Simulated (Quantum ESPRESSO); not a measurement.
# HfS2 (P-3m1) in Quantum ESPRESSO: notebook

The runs below take HfS2 through band structure, with PBE, LDA, PBEsol.

All numbers are computed with Quantum ESPRESSO 7.5; they aren't measurements. Logs are shortened: lines on timing, memory, paths and dates and some standing lists are left out, and cuts for length are marked.

**What was measured.**

From “Stress-Tuned Optical Transitions in Layered 1T-MX2 (M=Hf, Zr, Sn; X=S, Se) Crystals”, 2022, pmc:9565717, for a bulk crystal of HfS2: band gap 1.96 eV (indirect).

From “Stress-Tuned Optical Transitions in Layered 1T-MX2 (M= Hf, Zr, Sn; X= S, Se) Crystals”, 2022, arxiv:2210.12074, for a bulk crystal of HfS2: band gap 1.96 eV (indirect).

The results are compared with them further down.

### Step 1. The crystal as given

The structure is trigonal, space group P-3m1 (No. 164). The conventional cell has a = 3.640 Å, b = 3.640 Å, c = 6.056 Å, α = 90.00°, β = 90.00°, γ = 120.00°. Hf (site symmetry -3m) has 6 S at 2.54 Å as nearest neighbours. Around S (site symmetry 3m) lie 3 Hf at 2.54 Å.

The cell is a database's computed one.

### Step 2. Band structure, PBE, spin-orbit coupling, no magnetisation

Input file pw.in:

```
&CONTROL
  calculation = 'scf'
  prefix = 'pwscf'
  outdir = './tmp'
  pseudo_dir = './pseudo'
  tprnfor = .true.
  tstress = .true.
  disk_io = 'low'
/
&SYSTEM
  ibrav = 0
  nat = 3
  ntyp = 2
  ecutwfc = 58
  nbnd = 38
  occupations = 'smearing'
  smearing = 'fd'
  degauss = 0.00367493
  noncolin = .true.
  lspinorb = .true.
/
&ELECTRONS
  conv_thr = 6d-10
  electron_maxstep = 120
  mixing_beta = 0.5
/
ATOMIC_SPECIES
Hf   178.4900 Hf.upf
S     32.0600 S.upf
CELL_PARAMETERS bohr
   6.8779684858    0.0000000000    0.0000000000
  -3.4389842429    5.9564954351    0.0000000000
   0.0000000000    0.0000000000   11.4433545989
ATOMIC_POSITIONS bohr
Hf     0.0000000000    0.0000000000    0.0000000000
S     -0.0000000003    3.9709969569    2.7011803942
S      3.4389842432    1.9854984782    8.7421742047
K_POINTS automatic
8 8 5 0 0 0
```

Input file bands.in:

```
&CONTROL
  calculation = 'bands'
  prefix = 'pwscf'
  outdir = './tmp'
  pseudo_dir = './pseudo'
  disk_io = 'low'
  verbosity = 'high'
/
&SYSTEM
  ibrav = 0
  nat = 3
  ntyp = 2
  ecutwfc = 58
  nbnd = 38
  occupations = 'smearing'
  smearing = 'fd'
  degauss = 0.00367493
  noncolin = .true.
  lspinorb = .true.
/
&ELECTRONS
  conv_thr = 1d-08
  electron_maxstep = 120
  mixing_beta = 0.5
  diago_full_acc = .true.
/
ATOMIC_SPECIES
Hf   178.4900 Hf.upf
S     32.0600 S.upf
CELL_PARAMETERS bohr
   6.8779684858    0.0000000000    0.0000000000
  -3.4389842429    5.9564954351    0.0000000000
   0.0000000000    0.0000000000   11.4433545989
ATOMIC_POSITIONS bohr
Hf     0.0000000000    0.0000000000    0.0000000000
S     -0.0000000003    3.9709969569    2.7011803942
S      3.4389842432    1.9854984782    8.7421742047
K_POINTS crystal
60
 0.0000000000  0.0000000000  0.0000000000 1
 0.0625000000  0.0000000000  0.0000000000 1
 0.1250000000  0.0000000000  0.0000000000 1
 0.1875000000  0.0000000000  0.0000000000 1
 0.2500000000  0.0000000000  0.0000000000 1
 0.3125000000  0.0000000000  0.0000000000 1
 0.3750000000  0.0000000000  0.0000000000 1
 0.4375000000  0.0000000000  0.0000000000 1
 0.5000000000  0.0000000000  0.0000000000 1
 0.4583333333  0.0833333333  0.0000000000 1
 0.4166666667  0.1666666667  0.0000000000 1
 0.3750000000  0.2500000000  0.0000000000 1
 0.3333333333  0.3333333333  0.0000000000 1
 0.2962962963  0.2962962963  0.0000000000 1
 0.2592592593  0.2592592593  0.0000000000 1
 0.2222222222  0.2222222222  0.0000000000 1
 0.1851851852  0.1851851852  0.0000000000 1
 0.1481481481  0.1481481481  0.0000000000 1
 0.1111111111  0.1111111111  0.0000000000 1
 0.0740740741  0.0740740741  0.0000000000 1
 0.0370370370  0.0370370370  0.0000000000 1
 0.0000000000  0.0000000000  0.0000000000 1
 0.0000000000  0.0000000000  0.1250000000 1
 0.0000000000  0.0000000000  0.2500000000 1
 0.0000000000  0.0000000000  0.3750000000 1
 0.0000000000  0.0000000000  0.5000000000 1
 0.0625000000  0.0000000000  0.5000000000 1
 0.1250000000  0.0000000000  0.5000000000 1
 0.1875000000  0.0000000000  0.5000000000 1
 0.2500000000  0.0000000000  0.5000000000 1
 0.3125000000  0.0000000000  0.5000000000 1
 0.3750000000  0.0000000000  0.5000000000 1
 0.4375000000  0.0000000000  0.5000000000 1
 0.5000000000  0.0000000000  0.5000000000 1
 0.4666666667  0.0666666667  0.5000000000 1
 0.4333333333  0.1333333333  0.5000000000 1
 0.4000000000  0.2000000000  0.5000000000 1
 0.3666666667  0.2666666667  0.5000000000 1
 0.3333333333  0.3333333333  0.5000000000 1
 0.3030303030  0.3030303030  0.5000000000 1
 0.2727272727  0.2727272727  0.5000000000 1
 0.2424242424  0.2424242424  0.5000000000 1
 0.2121212121  0.2121212121  0.5000000000 1
 0.1818181818  0.1818181818  0.5000000000 1
 0.1515151515  0.1515151515  0.5000000000 1
 0.1212121212  0.1212121212  0.5000000000 1
 0.0909090909  0.0909090909  0.5000000000 1
 0.0606060606  0.0606060606  0.5000000000 1
 0.0303030303  0.0303030303  0.5000000000 1
 0.0000000000  0.0000000000  0.5000000000 1
 0.5000000000  0.0000000000  0.5000000000 1
 0.5000000000  0.0000000000  0.3750000000 1
 0.5000000000  0.0000000000  0.2500000000 1
 0.5000000000  0.0000000000  0.1250000000 1
 0.5000000000  0.0000000000  0.0000000000 1
 0.3333333333  0.3333333333  0.0000000000 1
 0.3333333333  0.3333333333  0.1250000000 1
 0.3333333333  0.3333333333  0.2500000000 1
 0.3333333333  0.3333333333  0.3750000000 1
 0.3333333333  0.3333333333  0.5000000000 1
```

Potentials or basis: PseudoDojo 0.4 FR PBE standard.

Run with:

```bash
$ OMP_NUM_THREADS=1 pw.x -in pw.in > pw.out
$ OMP_NUM_THREADS=1 pw.x -in bands.in > bands.out
```

pw.out:

```text
This program is part of the open-source Quantum ESPRESSO suite
     for quantum simulation of materials; please cite
         "P. Giannozzi et al., J. Phys.:Condens. Matter 21 395502 (2009);
         "P. Giannozzi et al., J. Phys.:Condens. Matter 29 465901 (2017);
         "P. Giannozzi et al., J. Chem. Phys. 152 154105 (2020);
     in publications or presentations arising from this work. More details at

     Message from routine setup:
     using ibrav=0 with symmetry is DISCOURAGED, use correct ibrav instead

     G-vector sticks info
     --------------------
     sticks:   dense  smooth     PW     G-vecs:    dense   smooth      PW
     Sum         757     757    211                27991    27991    4379

     Using Slab Decomposition

     bravais-lattice index     =            0
     lattice parameter (alat)  =       6.8780  a.u.
     unit-cell volume          =     468.8181 (a.u.)^3
     number of atoms/cell      =            3
     number of atomic types    =            2
     number of electrons       =        24.00
     number of Kohn-Sham states=           38
     kinetic-energy cutoff     =      58.0000  Ry
     charge density cutoff     =     232.0000  Ry
     scf convergence threshold =      6.0E-10
     mixing beta               =       0.5000
     number of iterations used =            8  plain     mixing
     Exchange-correlation= PBE
                           (   1   4   3   4   0   0   0)
     Non magnetic calculation with spin-orbit

     celldm(1)=   6.877968  celldm(2)=   0.000000  celldm(3)=   0.000000
     celldm(4)=   0.000000  celldm(5)=   0.000000  celldm(6)=   0.000000

     crystal axes: (cart. coord. in units of alat)
               a(1) = (   1.000000   0.000000   0.000000 )
               a(2) = (  -0.500000   0.866025   0.000000 )
               a(3) = (   0.000000   0.000000   1.663770 )

     reciprocal axes: (cart. coord. in units 2 pi/alat)
               b(1) = (  1.000000  0.577350 -0.000000 )
               b(2) = (  0.000000  1.154701  0.000000 )
               b(3) = (  0.000000 -0.000000  0.601045 )

     PseudoPot. # 1 for Hf read from file:
     Hf.upf
     Pseudo is Norm-conserving + core correction, Zval = 12.0
     Generated using ONCVPSP code by D. R. Hamann
     Using radial grid of 1716 points, 14 beta functions with:
                l(1) =   0
                l(2) =   0
                l(3) =   1
                l(4) =   1
                l(5) =   1
                l(6) =   1
                l(7) =   2
                l(8) =   2
                l(9) =   2
               l(10) =   2
               l(11) =   3
               l(12) =   3
               l(13) =   3
               l(14) =   3

     PseudoPot. # 2 for S  read from file:
     S.upf
     Pseudo is Norm-conserving + core correction, Zval =  6.0
     Generated using ONCVPSP code by D. R. Hamann
     Using radial grid of 1146 points, 10 beta functions with:
                l(1) =   0
                l(2) =   0
                l(3) =   1
                l(4) =   1
                l(5) =   1
                l(6) =   1
                l(7) =   2
                l(8) =   2
                l(9) =   2
               l(10) =   2

     atomic species   valence    mass     pseudopotential
     Hf               12.00   178.49000     Hf( 1.00)
     S                 6.00    32.06000     S ( 1.00)

     12 Sym. Ops., with inversion, found

   Cartesian axes

     site n.     atom                  positions (alat units)
         1        Hf     tau(   1) = (   0.0000000   0.0000000   0.0000000  )
         2        S      tau(   2) = (  -0.0000000   0.5773503   0.3927294  )
         3        S      tau(   3) = (   0.5000000   0.2886751   1.2710402  )

     number of k points=    40  Fermi-Dirac smearing, width (Ry)=  0.0037
                       cart. coord. in units 2pi/alat
        k(    1) = (   0.0000000   0.0000000   0.0000000), wk =   0.0031250
        k(    2) = (   0.0000000   0.0000000   0.1202090), wk =   0.0062500
[... 41 lines left out ...]
    13.2696  13.2696  13.3609  13.3609  14.7425  14.7425

          k = 0.0000-0.5774 0.1202 (  3494 PWs)   bands (ev):

   -55.0781 -55.0781 -29.4049 -29.4049 -21.7720 -21.7720 -21.6496 -21.6496
    -5.0609  -5.0609  -4.5767  -4.5767   1.9179   1.9179   3.6407   3.6407
     4.2408   4.2408   4.3963   4.3963   5.2534   5.2534   5.5867   5.5867
     8.0336   8.0336  10.6885  10.6885  10.9604  10.9604  12.7230  12.7230
    13.0629  13.0629  13.7078  13.7078  14.2910  14.2910

          k = 0.0000-0.5774 0.2404 (  3492 PWs)   bands (ev):

   -55.0781 -55.0781 -29.4049 -29.4049 -21.7720 -21.7720 -21.6496 -21.6496
    -5.0914  -5.0914  -4.5348  -4.5348   1.8665   1.8665   3.4310   3.4310
     4.1842   4.1842   4.4456   4.4456   5.5603   5.5603   5.8177   5.8177
     7.9456   7.9456  10.6977  10.6977  10.9686  10.9686  12.5558  12.5558
    12.8322  12.8322  13.3443  13.3443  14.2731  14.2731

          k = 0.1250 0.2165 0.0000 (  3499 PWs)   bands (ev):

   -55.0819 -55.0819 -29.3842 -29.3842 -21.6890 -21.6890 -21.6310 -21.6310
    -5.7689  -5.7689  -4.6923  -4.6923   2.7877   2.7877   3.5531   3.5531
     4.1006   4.1006   4.6969   4.6969   5.5950   5.5950   6.5521   6.5521
     9.0080   9.0080   9.3127   9.3127  10.3290  10.3290  11.9122  11.9122
    12.2628  12.2628  14.2170  14.2170  14.9034  14.9034
[... 155 lines left out ...]
   -55.0790 -55.0790 -29.3998 -29.3998 -21.7492 -21.7492 -21.6482 -21.6482
    -5.1122  -5.1122  -4.7615  -4.7615   2.3400   2.3400   3.2959   3.2959
     4.2467   4.2467   4.5985   4.5985   5.4728   5.4728   5.6695   5.6695
     8.0791   8.0791  10.5380  10.5380  10.8054  10.8054  12.7165  12.7165
    12.9219  12.9219  13.3330  13.3330  14.0462  14.0462

          k =-0.1250 0.3608-0.1202 (  3492 PWs)   bands (ev):

   -55.0797 -55.0797 -29.3963 -29.3963 -21.7259 -21.7259 -21.6544 -21.6544
    -5.2218  -5.2218  -4.8084  -4.8084   2.9968   2.9968   3.2880   3.2880
     3.9816   3.9816   4.4449   4.4449   5.0339   5.0339   5.8024   5.8024
     8.8606   8.8606   9.7647   9.7647  10.8958  10.8958  12.0625  12.0625
    13.1165  13.1165  14.4283  14.4283  15.1211  15.1211

          k =-0.1250 0.3608-0.2404 (  3491 PWs)   bands (ev):

   -55.0797 -55.0797 -29.3963 -29.3963 -21.7259 -21.7259 -21.6544 -21.6544
    -5.1617  -5.1617  -4.8722  -4.8722   2.8615   2.8615   3.1543   3.1543
     4.2161   4.2161   4.5949   4.5949   5.0635   5.0635   5.8192   5.8192
     8.7880   8.7880   9.7703   9.7703  10.8805  10.8805  12.1030  12.1030
    12.6486  12.6486  14.5548  14.5548  14.7065  14.7065

          k =-0.1250 0.5052-0.1202 (  3492 PWs)   bands (ev):

   -55.0781 -55.0781 -29.4048 -29.4048 -21.7613 -21.7613 -21.6609 -21.6609
    -4.9725  -4.9725  -4.6802  -4.6802   2.2310   2.2310   3.4859   3.4859
     4.2681   4.2681   4.4864   4.4864   4.8781   4.8781   5.2713   5.2713
     8.6473   8.6473  10.4039  10.4039  10.8417  10.8417  12.4403  12.4403
    13.3527  13.3527  14.1556  14.1556  14.6450  14.6450

          k =-0.1250 0.5052-0.2404 (  3494 PWs)   bands (ev):

   -55.0781 -55.0781 -29.4048 -29.4048 -21.7612 -21.7612 -21.6609 -21.6609
    -5.0057  -5.0057  -4.6388  -4.6388   2.1762   2.1762   3.3052   3.3052
     4.2276   4.2276   4.5459   4.5459   5.0230   5.0230   5.5598   5.5598
     8.5221   8.5221  10.4035  10.4035  10.8544  10.8544  12.3937  12.3937
    13.3142  13.3142  13.9462  13.9462  14.0903  14.0903

     the Fermi energy is     7.3381 ev

!    total energy              =    -157.56247878 Ry
     estimated scf accuracy    <          5.7E-10 Ry
     smearing contrib. (-TS)   =      -0.00000003 Ry
     internal energy E=F+TS    =    -157.56247875 Ry

     The total energy is F=E-TS. E is the sum of the following terms:
     one-electron contribution =     -60.20280300 Ry
     hartree contribution      =      37.09637813 Ry
     xc contribution           =     -41.33931339 Ry
     ewald contribution        =     -93.11674049 Ry

     convergence has been achieved in  10 iterations

     Forces acting on atoms (cartesian axes, Ry/au):

     atom    1 type  1   force =     0.00000000    0.00000000    0.00000000
     atom    2 type  2   force =     0.00000000    0.00000000    0.00755369
     atom    3 type  2   force =     0.00000000    0.00000000   -0.00755369

     Total force =     0.010683     Total SCF correction =     0.000068

     Computing stress (Cartesian axis) and pressure

          total   stress  (Ry/bohr**3)                   (kbar)     P=       16.96
   0.00009546   0.00000000   0.00000000           14.04        0.00        0.00
   0.00000000   0.00009546   0.00000000            0.00       14.04        0.00
   0.00000000   0.00000000   0.00015500            0.00        0.00       22.80

=------------------------------------------------------------------------------=
   JOB DONE.
=------------------------------------------------------------------------------=
```

It took 6.1 min on 1 thread of Intel Xeon Platinum 8488C (Sapphire Rapids), shared host; peak memory 0.3 GiB.

What came out:

- Free energy: -2143.7467 eV
- Pressure: 1.7 GPa
- Largest force: 0.194 eV/Å
- Band gap on the k mesh: 1.20 eV, indirect (least direct gap 1.94 eV)
- Band gap along the path: 1.18 eV, indirect (least direct gap 1.98 eV)

Forces on the atoms (eV/Å):
```
Hf   0.000  0.000  0.000
S    0.000  0.000  0.194
S    0.000  0.000 -0.194
```

Stress tensor (GPa, compression positive):
```
1.40 0.00 0.00
0.00 1.40 0.00
0.00 0.00 2.28
```

Levels at the corners of the path, in eV from the valence-band top:
```tsv
point	band 20	band 21	band 22	band 23	band 24	band 25	band 26	band 27	band 28	band 29
Γ	-0.20	-0.04	-0.04	0.00	0.00	1.98	1.98	2.03	2.03	2.75
M	-2.40	-1.79	-1.79	-1.24	-1.24	1.32	1.32	3.94	3.94	4.21
K	-2.09	-2.03	-2.03	-1.63	-1.63	2.61	2.61	3.61	3.61	3.87
Γ	-0.20	-0.04	-0.04	0.00	0.00	1.98	1.98	2.03	2.03	2.75
A	-1.63	-0.23	-0.23	-0.09	-0.09	1.97	1.97	2.00	2.00	2.99
L	-2.29	-1.16	-1.16	-0.87	-0.87	1.18	1.18	3.95	3.95	4.22
H	-2.04	-1.79	-1.79	-1.78	-1.78	2.77	2.77	3.35	3.35	3.58
A	-1.63	-0.23	-0.23	-0.09	-0.09	1.97	1.97	2.00	2.00	2.99
L	-2.29	-1.16	-1.16	-0.87	-0.87	1.18	1.18	3.95	3.95	4.22
M	-2.40	-1.79	-1.79	-1.24	-1.24	1.32	1.32	3.94	3.94	4.21
K	-2.09	-2.03	-2.03	-1.63	-1.63	2.61	2.61	3.61	3.61	3.87
H	-2.04	-1.79	-1.79	-1.78	-1.78	2.77	2.77	3.35	3.35	3.58
```

Caveat: this functional lacks dispersion, which binds the layers, so the pressure and a relaxed spacing across them are unreliable.

(Part 1 of 2 ends here.)
